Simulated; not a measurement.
# LaHg: further runs on the relaxed cell

The task here is to estimate one member of a computed series from the others.

Program: an electronic-structure code. Level of theory: DFT PBE, scalar-relativistic, plane waves, PAW. These are calculated values, not measurements.

1 further run of the same task is left out (set aside as unsound or not needed).

## The starting structure

It takes space group Pm-3m (No. 221, cubic). Conventional cell: a = 3.916 Å, b = 3.916 Å, c = 3.916 Å, α = 90.00°, β = 90.00°, γ = 90.00°. La (site symmetry m-3m) is surrounded by 8 Hg at 3.39 Å. Hg (site symmetry m-3m) is surrounded by 8 La at 3.39 Å.

Structure file:

```
CELL_PARAMETERS angstrom
3.91581 0.00000 0.00000
0.00000 3.91581 0.00000
0.00000 0.00000 3.91581
ATOMIC_POSITIONS crystal
La 0.50000 0.50000 0.50000
Hg 0.00000 0.00000 0.00000
```

It is the result of an earlier relaxation at this level (volume 30.02 Å³/atom; gap on the mesh: none (metal)).

The first run:

input.yaml

```yaml
crystal:
  lattice:
    - [3.9158090027, 0.0, 0.0]
    - [0.0, 3.9158090027, 0.0]
    - [0.0, 0.0, 3.9158090027]
  atoms:
    - { symbol: La, position: [0.5, 0.5, 0.5] }
    - { symbol: Hg, position: [0.0, 0.0, 0.0] }
basis:
  ecutwfc: 420
kpoints:
  mp_grid: { grid: [12, 12, 12] }
  band_path:
    path:
      - [[0.0, 0.0, 0.0], [0.0, 0.5, 0.0], [0.5, 0.5, 0.0], [0.0, 0.0, 0.0], [0.5, 0.5, 0.5], [0.0, 0.5, 0.0]]
      - [[0.5, 0.5, 0.5], [0.5, 0.5, 0.0]]
    npoints: 14
hamiltonian:
  xc: pbe
scf:
  occupations: { method: gaussian, width: 0.1 }
  n_extra_bands: 6
output:
  forces: true
  stress: true
  eigenvalues: true
  populations: true
  dos: { projected: true, de: 0.02, nscf_kmesh: { grid: [18, 18, 18] } }
  bader: true
  write_density: true
  write_potential: true
  elf: true
  volumetric_format: npy
```

Started as:

```
$ dft run input.yaml --threads 1 --pin off --max-ram 2560MiB --backend cpu --events-out ev --progress --plain --runs-dir out
```

Steps of the session up to this table: Static run: bands, density of states and charges; The cell as listed, for comparison; The cell scaled to 0.97 of its volume; Volume × 1.03; Point at V/V0 = 0.94; Point at V/V0 = 1.06; Volume × 0.91; Volume × 1.10; The cell scaled to 0.88 of its volume.

One of the session's tables, all rows but one given; the rest of the session is left out.

It belongs to the step «Fit of the equation of state». 

| volume (Å³/atom) | energy above the lowest point (meV/atom) | pressure (GPa) |
| --- | --- | --- |
| 26.419 | 81.8 | 8.37 |
| 27.320 | 42.9 | 5.71 |
| 28.220 | 17.6 | 3.47 |
| 29.121 | 3.9 | 1.57 |
| 30.022 | 0.0 | -0.04 |
| 30.922 | ? | ? |
| 31.823 | 15.7 | -2.56 |
| 33.024 | 40.0 | -3.84 |

Estimate the missing values for volume (Å³/atom) = 30.922.

Worked estimate for «energy above the lowest point (meV/atom)». A straight line through the neighbours (30.022, 0.0) and (31.823, 15.7) gives 0.0 + (15.7 − 0.0) × (30.922 − 30.022) / (31.823 − 30.022) = 7.8; a parabola fitted to 4 rows on both sides gives 4.5.

**Answer.** energy above the lowest point (meV/atom): 4.3; pressure (GPa): -1.40. In «energy above the lowest point (meV/atom)» the line misses by +3.5 and the parabola by +0.2.

To keep in mind: The projections leave out shells that the potentials don't hold, such as empty d states.

Wall times with 2 atoms in the input, where recorded: PBE single point (9 runs), 4 to 26 s each; PBE cell relaxation, 25 s. They ran on one thread of Intel Xeon Platinum 8259CL (Skylake/Cascade Lake) or Intel Xeon Platinum 8488C (Sapphire Rapids), where recorded. This isn't a like-for-like benchmark. Some hosts were shared, so the times are rough. The program was a development build.
